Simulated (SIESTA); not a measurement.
**CuO (Tenorite) under changes of volume**

One of the cells (10.135 Å³/atom); the others are scaled copies at fixed shape and fractional positions:

```
Cu O
1.0
     2.34185   -1.71130    0.00000
     2.34185    1.71130    0.00000
    -0.85003    0.00000    5.05787
Cu O
2 2
Direct
  0.50000 0.00000 0.50000
  0.00000 0.50000 0.00000
  0.41840 0.58160 0.75000
  0.58160 0.41840 0.25000
```

* Program: SIESTA 5.4.2
* Functional: LDA
* Potentials or basis: PseudoDojo 0.4 standard (LDA files)
* Basis: DZP (energy shift 0.003 Ry; two zetas on semicore shells)
* Grid cutoff: 800 Ry
* Energy shift: 0.003 Ry
* k mesh: 10 × 10 × 5
* Occupations: fermi-dirac, width 0.05 eV
* Spin: no spin polarisation

| volume (Å³/atom) | energy over the lowest point (meV/atom) | pressure (GPa) | largest force (eV/Å) |
| --- | --- | --- | --- |
| 9.527 | 2.00 | 3.9 | 0.094 |
| 9.730 | 0.00 | -0.6 | 0.173 |
| 9.932 | ? | ? | ? |
| 10.135 | 11.37 | -8.0 | 0.310 |
| 10.338 | 23.58 | -11.2 | 0.368 |
| 10.540 | 39.55 | -14.0 | 0.424 |
| 10.743 | 58.81 | -16.4 | 0.475 |

What does the run at 9.932 Å³/atom give?

Energy over the lowest point 3.34 meV/atom; pressure -4.5 GPa; largest force 0.246 eV/Å.

Worked out: A Birch-Murnaghan fit of order 3 (a polynomial in V^(-2/3)) to the other rows has its minimum at 9.70 Å³/atom with B0 = V·E''(V) = 204 GPa and B' = 4.7 at fixed shape and positions, which overstates the stiffness. It gives 3.31 meV/atom at 9.932 Å³/atom, against the run's 3.34, and -dE/dV = -4.6 GPa, against -4.5.

Energies are extrapolated to zero smearing.

Caveats: short orbitals over semicore shells can move pressures by several GPa; the basis of atomic orbitals isn't converged, which shifts pressures, moduli and gaps; the run has no spin polarisation.

Cost: 7 timed runs behind this (LDA single point; inputs of 4 atoms) took 46 to 55 s of wall time each (median 50 s), on one thread of Intel Xeon Platinum 8488C (Sapphire Rapids). Launch command of the longest: `siesta CuO.fdf > CuO.out 2>&1`. The hosts were shared with other jobs.
